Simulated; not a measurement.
# HCl: single points about a listed cell

How do energy, forces, pressure and gap of HCl change under random distortions, further strains and shifts, distortions that keep the symmetry? Each case is one self-consistent run.

Computed with an electronic-structure code (DFT PBE, scalar-relativistic, plane waves, PAW, unless a step's input says otherwise).

1 further run of the same task is left out (set aside as unsound or not needed).

**1. The starting structure**

It takes space group Cmc2_1 (No. 36, orthorhombic). The conventional cell has a = 5.825 Å, b = 5.053 Å, c = 5.373 Å, α = 90.00°, β = 90.00°, γ = 90.00°. Around H (site symmetry m) lie 1 Cl at 1.25 Å. Cl (site symmetry m) has 1 H at 1.25 Å as nearest neighbours.

Coordinates:

```
H Cl
1.0
     2.91250   -2.52650    0.00000
     2.91250    2.52650    0.00000
     0.00000    0.00000    5.37300
H Cl
2 2
Cartesian
  2.9125 -2.1172 4.4596
  2.9125 2.1172 1.7731
  2.9125 -1.2633 5.3730
  2.9125 1.2633 2.6865
```

The structure comes from the Crystallography Open Database.

**2. A distortion of lower symmetry**

Against the listed cell: strain xx, yy, zz, yz, xz, xy = -4.5, -1.0, -3.5, +0.0, -0.7, +0.0 %; atoms moved by 0.25 Å root mean square, at most 0.31 Å.

The input, input.yaml:

```yaml
crystal:
  lattice:
    - [2.780622, -2.50143712, -0.02126125]
    - [2.780622, 2.50143712, -0.02126125]
    - [-0.0392229, 0.0, 5.18730912]
  atoms:
    - { symbol: H, position: [0.9129190804, 0.0394114809, 0.8270073122] }
    - { symbol: H, position: [0.0394114809, 0.9129190804, 0.3270073122] }
    - { symbol: Cl, position: [0.7186049413, 0.3290644974, 0.0029926878] }
    - { symbol: Cl, position: [0.3290644974, 0.7186049413, 0.5029926878] }
basis:
  ecutwfc: 420
kpoints:
  mp_grid: { grid: [6, 6, 4] }
hamiltonian:
  xc: pbe
scf:
  occupations: { method: gaussian, width: 0.02 }
output:
  forces: true
  stress: true
  eigenvalues: true
```

On the command line:

```console
$ dft run input.yaml --threads 1 --pin off --max-ram 1331MiB --backend cpu --events-out ev --progress --plain --runs-dir out
```

Standard output, cut to the lines that bear on the results:

```text
Warning: RAYON_NUM_THREADS=1 ignored (pool sized by the plan → 1); use --threads N
[...]
Pseudopotentials: kind: paw
Pseudopotential: H, paw, valence charge 1, recommended cutoff 420 eV (normal), H.paw
Pseudopotential: Cl, paw, valence charge 7, recommended cutoff 420 eV (normal), Cl.paw
Functional definition: PBE
[...]
Crystal: 4 atoms, lattice volume = 72.157 Å³
Basis set: ecut = 420 eV, 1425 PW (Γ), exchange–correlation on 54×54×72 points (8 copies of the dense FFT grid, shifted against one another)
Bands: 12, of which v1, the nominal top of the filled ones, is band 8 counted from 1 (7 counted from 0)
Symmetry: 2 space group operations
Space group: Cc (ITA 9), of the structure as read, at distance tolerance 4.2e-5 Å
k-points: 47 of 144 (time reversal used)
[...]
SCF iter   1: F=—  HF=-2191.556008 eV  |F-HF|=—  |Δ(HF+E_count)|=         —  Δρ=2.03e-3  dr2=2.23e-3  ethr=1.77e-3  ⟨swp⟩=7.0  Hψ=3927  notcnv=0
[...]
SCF iter   6: F=-2191.555014 eV  HF=-2191.555014 eV  |F-HF|=1.50e-8  |Δ(HF+E_count)|=   2.99e-7  Δρ=1.08e-5  dr2=5.67e-8  ethr=6.25e-10  ⟨swp⟩=6.0  Hψ=2952  notcnv=0
[...]
SCF converged after 6 iterations
Free energy (F): -2191.555014 eV
[...]
E sigma→0 (E₀):  -2191.555014 eV
Fermi energy:    1.275332 eV
[...]
--- Forces (eV/Å), atoms counted from 1 ---
  atom   1  H      0.66446300     2.47124012     1.77507891
  atom   2  H      0.66446300    -2.47124012     1.77507891
  atom   3  Cl    -0.66447276    -3.07138641    -1.77511517
  atom   4  Cl    -0.66447276     3.07138641    -1.77511517
[...]
--- Stress (GPa, compression-positive) ---
        0.973288       0.000000      -1.890714
        0.000000     -14.106759      -0.000000
       -1.890712      -0.000000      -6.588359
  P = ⅓ Tr σ = -6.5739 GPa (-65.739 kbar)
--- Band table (eV; the first three rows and the last of 47) ---
  k-point 0: bands = ["-14.6302", "-13.8351", "-4.7242", "-4.1686", "-1.5804", "-1.0480", "-0.7817", "-0.6865", "3.2372", "4.5836", "7.2119", "8.3250"]
[...]
```

Run time: 7 s. Hardware: 1 thread of an Arm CPU, shared host; peak memory 0.34 GiB.

Sizes of the forces (eV/Å): H1 3.11, H2 3.11, Cl3 3.61, Cl4 3.61.

**3. A random distortion, cell strained**

Against the listed cell: strain xx, yy, zz, yz, xz, xy = +0.3, -2.0, -3.3, +1.9, -1.7, +1.7 %; atoms moved by 0.10 Å root mean square, at most 0.13 Å.

The input, input.yaml:

```yaml
crystal:
  lattice:
    - [2.88074999, -2.42737371, -0.09849853]
    - [2.96457926, 2.52401046, -0.00239047]
    - [-0.09306036, 0.10219446, 5.19617457]
  atoms:
    - { symbol: H, position: [0.9083159422, 0.0980222553, 0.8511073888] }
    - { symbol: H, position: [0.0744581087, 0.910894681, 0.3230057696] }
    - { symbol: Cl, position: [0.7744167811, 0.2384381545, 0.002538619] }
    - { symbol: Cl, position: [0.2428089058, 0.752648605, 0.4833482226] }
basis:
  ecutwfc: 420
kpoints:
  mp_grid: { grid: [6, 6, 4] }
hamiltonian:
  xc: pbe
scf:
  occupations: { method: gaussian, width: 0.02 }
output:
  forces: true
  stress: true
  eigenvalues: true
  populations: true
```

On the command line:

```console
$ dft run input.yaml --threads 1 --pin off --max-ram 1331MiB --backend cpu --events-out ev --progress --plain --runs-dir out
```

Standard output, cut to the lines that bear on the results:

```text
Warning: RAYON_NUM_THREADS=1 ignored (pool sized by the plan → 1); use --threads N
[...]
[... 4 set-up lines as earlier in the session ...]
[...]
Crystal: 4 atoms, lattice volume = 75.121 Å³
Basis set: ecut = 420 eV, 1475 PW (Γ), exchange–correlation on 54×54×72 points (8 copies of the dense FFT grid, shifted against one another)
Bands: 12, of which v1, the nominal top of the filled ones, is band 8 counted from 1 (7 counted from 0)
Symmetry: 1 space group operations
Space group: P1 (ITA 1), of the structure as read, at distance tolerance 4.2e-5 Å
k-points: 76 of 144 (time reversal used)
[...]
SCF iter   1: F=—  HF=-2190.820832 eV  |F-HF|=—  |Δ(HF+E_count)|=         —  Δρ=2.50e-3  dr2=1.54e-3  ethr=1.77e-3  ⟨swp⟩=6.6  Hψ=6819  notcnv=0
[...]
SCF converged after 6 iterations
Free energy (F): -2190.813991 eV
[...]
E sigma→0 (E₀):  -2190.813991 eV
Fermi energy:    1.906973 eV
[...]
--- Forces (eV/Å), atoms counted from 1 ---
  atom   1  H     -0.20597236    -8.94749706   -10.29377240
  atom   2  H     -0.00400621     5.03553852    -5.18980445
  atom   3  Cl     0.19820888     9.13608735    10.07770645
  atom   4  Cl     0.01177142    -5.22414021     5.40589228
[...]
--- Stress (GPa, compression-positive) ---
        1.295997       0.209795       0.437058
        0.209795      23.848594       5.555701
        0.437058       5.555699      28.784239
  P = ⅓ Tr σ = 17.9763 GPa (179.763 kbar)
--- Band table (eV; the first three rows and the last of 76) ---
  k-point 0: bands = ["-16.6133", "-15.6523", "-6.6744", "-5.8065", "-2.0317", "-1.8523", "-1.7077", "-1.3351", "5.1490", "6.6035", "7.5736", "8.3495"]
[...]
--- Löwdin populations: 4 sites ---
  site symbol       q [e]
     0      H      0.7022
     1      H      0.7289
     2     Cl      7.1474
     3     Cl      7.1939
  spilling = 0.014224 (of n_electrons = 16.000000)
```

Wall time 16 s (1 thread of an Arm CPU, shared host); peak memory 0.36 GiB.

By site:

```csv
atom,Löwdin electrons
H1,0.70
H2,0.73
Cl3,7.15
Cl4,7.19
```

The Löwdin counts miss 0.23 of the 16 electrons, which the atomic orbitals do not span, so they are no charges.

Sizes of the forces (eV/Å): H1 13.64, H2 7.23, Cl3 13.60, Cl4 7.52.

**4. A change within the space group**

The change: strain xx, yy, zz, yz, xz, xy = +3.5, +2.5, +4.5, +0.0, +0.0, +0.0 %; atoms moved by 0.25 Å root mean square, at most 0.34 Å.

The input, input.yaml:

```yaml
crystal:
  lattice:
    - [3.015456875, -2.589586705, 0.0]
    - [3.015456875, 2.589586705, 0.0]
    - [0.0, 0.0, 5.61258207]
  atoms:
    - { symbol: H, position: [0.9859176842, 0.0140823158, 0.8392226632] }
    - { symbol: H, position: [0.0140823158, 0.9859176842, 0.3392226632] }
    - { symbol: Cl, position: [0.7650113897, 0.2349886103, -0.0092226632] }
    - { symbol: Cl, position: [0.2349886103, 0.7650113897, 0.4907773368] }
basis:
  ecutwfc: 420
kpoints:
  mp_grid: { grid: [6, 6, 4] }
hamiltonian:
  xc: pbe
scf:
  occupations: { method: gaussian, width: 0.02 }
output:
  forces: true
  stress: true
  eigenvalues: true
```

On the command line:

```console
$ dft run input.yaml --threads 1 --pin off --max-ram 1331MiB --backend cpu --events-out ev --progress --plain --runs-dir out
```

Standard output, cut to the lines that bear on the results:

```text
Warning: RAYON_NUM_THREADS=1 ignored (pool sized by the plan → 1); use --threads N
[...]
[... 4 set-up lines as earlier in the session ...]
[...]
Crystal: 4 atoms, lattice volume = 87.655 Å³
Basis set: ecut = 420 eV, 1729 PW (Γ), exchange–correlation on 54×54×80 points (8 copies of the dense FFT grid, shifted against one another)
Bands: 12, of which v1, the nominal top of the filled ones, is band 8 counted from 1 (7 counted from 0)
Symmetry: 4 space group operations
Space group: Cmc21 (ITA 36), of the structure as read, at distance tolerance 4.4e-5 Å
k-points: 39 of 144 (time reversal used)
[...]
SCF iter   1: F=—  HF=-2192.440182 eV  |F-HF|=—  |Δ(HF+E_count)|=         —  Δρ=1.39e-3  dr2=9.08e-4  ethr=1.77e-3  ⟨swp⟩=7.5  Hψ=3331  notcnv=0
[...]
SCF iter   6: F=-2192.440325 eV  HF=-2192.440325 eV  |F-HF|=4.57e-10  |Δ(HF+E_count)|=   3.15e-8  Δρ=9.59e-7  dr2=7.13e-10  ethr=2.16e-10  ⟨swp⟩=2.8  Hψ=1664  notcnv=0
[...]
SCF converged after 6 iterations
Free energy (F): -2192.440325 eV
[...]
E sigma→0 (E₀):  -2192.440325 eV
Fermi energy:    0.323050 eV
[...]
--- Forces (eV/Å), atoms counted from 1 ---
  atom   1  H      0.00000000     1.72445323     1.09824921
  atom   2  H      0.00000000    -1.72445323     1.09824921
  atom   3  Cl     0.00000000    -1.87633721    -1.09825303
  atom   4  Cl     0.00000000     1.87633721    -1.09825303
[...]
--- Stress (GPa, compression-positive) ---
        0.491674       0.000000       0.000000
        0.000000      -7.499552       0.000000
        0.000000       0.000000      -4.963582
  P = ⅓ Tr σ = -3.9905 GPa (-39.905 kbar)
--- Band table (eV; the first three rows and the last of 39) ---
  k-point 0: bands = ["-15.8809", "-15.3635", "-6.3246", "-5.6857", "-2.9392", "-2.4353", "-2.4245", "-2.1733", "2.8194", "4.1086", "6.3371", "7.4503"]
[...]
```

It took 7 s on 1 thread of an Arm CPU, shared host; peak memory 0.34 GiB.

**5. A distortion that keeps the symmetry**

The change: strain xx, yy, zz, yz, xz, xy = -4.0, -9.2, +2.4, +0.0, +0.0, +0.0 %; atoms moved by 0.10 Å root mean square, at most 0.14 Å.

The input, input.yaml:

```yaml
crystal:
  lattice:
    - [2.796262125, -2.294592565, 0.0]
    - [2.796262125, 2.294592565, 0.0]
    - [0.0, 0.0, 5.50275795]
  atoms:
    - { symbol: H, position: [0.8933325047, 0.1066674953, 0.8226111657] }
    - { symbol: H, position: [0.1066674953, 0.8933325047, 0.3226111657] }
    - { symbol: Cl, position: [0.7489859768, 0.2510140232, 0.0073888343] }
    - { symbol: Cl, position: [0.2510140232, 0.7489859768, 0.5073888343] }
basis:
  ecutwfc: 420
kpoints:
  mp_grid: { grid: [6, 6, 4] }
hamiltonian:
  xc: pbe
scf:
  occupations: { method: gaussian, width: 0.02 }
output:
  forces: true
  stress: true
  eigenvalues: true
  populations: true
```

On the command line:

```console
$ dft run input.yaml --threads 1 --pin off --max-ram 1331MiB --backend cpu --events-out ev --progress --plain --runs-dir out
```

Standard output, cut to the lines that bear on the results:

```text
Warning: RAYON_NUM_THREADS=1 ignored (pool sized by the plan → 1); use --threads N
[...]
[... 4 set-up lines as earlier in the session ...]
[...]
Crystal: 4 atoms, lattice volume = 70.614 Å³
Basis set: ecut = 420 eV, 1357 PW (Γ), exchange–correlation on 50×50×80 points (8 copies of the dense FFT grid, shifted against one another)
Bands: 12, of which v1, the nominal top of the filled ones, is band 8 counted from 1 (7 counted from 0)
[... 1 set-up line as earlier in the session ...]
Space group: Cmc21 (ITA 36), of the structure as read, at distance tolerance 4.1e-5 Å
k-points: 39 of 144 (time reversal used)
[...]
SCF iter   1: F=—  HF=-2192.344657 eV  |F-HF|=—  |Δ(HF+E_count)|=         —  Δρ=1.59e-3  dr2=6.54e-4  ethr=1.77e-3  ⟨swp⟩=7.0  Hψ=3439  notcnv=0
[...]
SCF converged after 6 iterations
Free energy (F): -2192.341523 eV
[...]
E sigma→0 (E₀):  -2192.341523 eV
Fermi energy:    2.327273 eV
[...]
--- Forces (eV/Å), atoms counted from 1 ---
  atom   1  H      0.00000000    -1.78764961    -2.62110001
  atom   2  H      0.00000000     1.78764961    -2.62110001
  atom   3  Cl    -0.00000000     1.79278063     2.62109162
  atom   4  Cl     0.00000000    -1.79278063     2.62109162
[...]
--- Stress (GPa, compression-positive) ---
        2.484514       0.000000      -0.000000
        0.000000       7.610250       0.000000
       -0.000000       0.000000      13.419100
  P = ⅓ Tr σ = 7.8380 GPa (78.380 kbar)
--- Band table (eV; the first three rows and the last of 39) ---
  k-point 0: bands = ["-15.4861", "-14.8020", "-6.2135", "-4.7738", "-1.2804", "-1.1497", "-0.9698", "-0.6501", "5.3046", "6.5096", "8.3223", "9.2797"]
[...]
--- Löwdin populations: 4 sites ---
  site symbol       q [e]
     0      H      0.7291
     1      H      0.7291
     2     Cl      7.1809
     3     Cl      7.1809
  spilling = 0.011250 (of n_electrons = 16.000000)
```

It took 6.5 s on 1 thread of an Arm CPU, shared host; peak memory 0.33 GiB.

By site:

| atom | Löwdin electrons |
| --- | --- |
| H1 | 0.73 |
| H2 | 0.73 |
| Cl3 | 7.18 |
| Cl4 | 7.18 |

The Löwdin counts miss 0.18 of the 16 electrons, which the atomic orbitals do not span, so they are no charges.

**6. Results**

```
step                                  case  energy (meV/atom)  pressure (GPa)  largest force (eV/Å)  gap on the mesh (eV)
   2        a distortion of lower symmetry               +0.0            -6.6                  3.61                  3.92
   3    a random distortion, cell strained             +185.3            18.0                 13.64                  6.48
   4       a change within the space group             -221.3            -4.0                  2.17                  4.99
   5  a distortion that keeps the symmetry             -196.6             7.8                  3.18                  5.95
```

Energies are counted from step 2, with the smearing taken to zero. 

In words: Among the distorted cells of the listed formula and level the gap runs from 3.92 eV to 6.48 eV.

The gaps are Kohn-Sham values of a semilocal functional, not quasiparticle or optical gaps. Such gaps usually fall short of the measured ones.
